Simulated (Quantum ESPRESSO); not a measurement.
# TiAu in Quantum ESPRESSO: the effect of target pressure

TiAu:

```
CELL_PARAMETERS angstrom
2.98648 0.00000 0.00000
-1.49324 2.58636 0.00000
0.00000 0.00000 4.55402
ATOMIC_POSITIONS crystal
Au 0.33333 0.66667 0.50000
Ti 0.00000 0.00000 0.00000
```

Measurements of this composition are mostly on another form, of space group No. 51.

Alike in all runs:

| Quantity | Value |
| --- | --- |
| Program | Quantum ESPRESSO 7.5 |
| Task | phonons |
| Functional | LDA |
| Potentials or basis | GBRV 1.5 LDA |
| Cutoff | 612 eV |
| Density cutoff | 4898 eV |
| k mesh | 8 × 8 × 5 |
| Occupations | cold, width 0.2 eV |
| Spin | no spin polarisation |

Each run relaxes the cell or the atoms first.

Question: One run gave: relaxed volume 16.03 Å³/atom; highest phonon frequency 228 cm⁻¹. Which target pressure did it use?
A. 10 GPa
B. 5 GPa
C. 2 GPa
D. 0 GPa
E. 15 GPa

Answer: D.

```csv
target pressure,relaxed volume (Å³/atom),highest phonon frequency (cm⁻¹)
0 GPa,16.03,228
2 GPa,15.84,235
5 GPa,15.57,245
10 GPa,15.18,259
15 GPa,14.84,273
```

Caveats: the mesh is thin for the phonons of a metal; the cell is more than 3 GPa from zero pressure, which shifts response properties (some runs); the volume moved by over 15 % at a fixed basis, so the end points are rough (some runs).

Runs at the PBE level aren't shown here.

Run times: 5 timed runs behind this (LDA phonon) took 2.5 to 2.9 min of wall time each (median 2.7 min), on one thread of AMD EPYC 9R45 (Zen 5). The hosts were shared with other jobs, which can slow a run.
